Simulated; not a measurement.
## Structures of TiPd: which is lowest?

Plane-wave DFT with scalar-relativistic PAW potentials, cutoff 420 eV, Γ-centred meshes chosen by cell and gap, Gaussian smearing with energies taken to zero width. Every cell was relaxed (cell and atoms) in a run of its own, within the symmetry of its start. Functional: PBE+D3(BJ).

Relaxed structures (starts from databases or built by putting these elements on another compound's sites):
A. Pmma, 4 atoms in the computed cell, a = 4.536 Å, b = 2.752 Å, c = 4.827 Å; sites (symmetry × multiplicity) Ti mm2 × 2, Pd mm2 × 2; start: database
B. Pm-3m, 2 atoms in the computed cell, a = 3.130 Å; sites (symmetry × multiplicity) Ti m-3m × 1, Pd m-3m × 1; start: database

Task: Rank them by energy. Could pressure change the order?

Result:
| structure | group | E − E(lowest) (meV/atom) | V (Å³/atom) | gap on mesh (eV) |
| --- | --- | --- | --- | --- |
| A | Pmma | 0.0 | 15.06 | 0.00 |
| B | Pm-3m | 91 | 15.34 | 0.00 |

A is lowest, 91 meV/atom under B. The lowest is also the densest of these, so pressure wouldn't bring one of the others in at first order. Other structures may lie lower than all of these, and vibrations aren't counted.

Of two timed runs behind this (PBE+D3(BJ) cell relaxation; inputs of 2 to 4 atoms), the shorter needed 14 s of wall time and the longer 3.2 min, on one thread of Intel Xeon Platinum 8488C (Sapphire Rapids), where recorded. Some hosts were shared with other jobs. The program was a development build.
